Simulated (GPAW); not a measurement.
YTe:

```
Te Y
1.0
     0.00000    3.04000    3.04000
     3.04000    0.00000    3.04000
     3.04000    3.04000    0.00000
Te Y
1 1
Direct
  0.00000 0.00000 0.00000
  0.50000 0.50000 0.50000
```

Base run:

```yaml
Program: GPAW 26.7.0
Functional: LDA
Potentials_or_basis: the program's PAW data sets (release 1.2.1) made for this functional
Cutoff: 450 eV
Basis: pw
k_mesh: 6 × 6 × 6
Occupations: fermi-dirac, width 0.05 eV
Spin: no spin polarisation
```

Its results: band gap on the k mesh none (metal or under the smearing width); pressure -2.3 GPa.

**Question.** The run is repeated on the same cell with these changes: functional from LDA to PBEsol; potentials or basis from the program's PAW data sets (release 1.2.1) made for this functional to PAW data sets generated in the run's folder for this functional. What comes out?

**Answer.** Band gap on the k mesh none (metal or under the smearing width); pressure -0.4 GPa.

Caveats: the cutoff is short for stress and forces, so pressures can be off by a GPa or more.

Wall times with 2 atoms in the input: LDA single point, 7.6 s; PBEsol single point, 10 s. They ran on one thread of Arm Neoverse V2. The times give a sense of scale, and aren't a controlled comparison. The hosts were shared, so the times are rough.
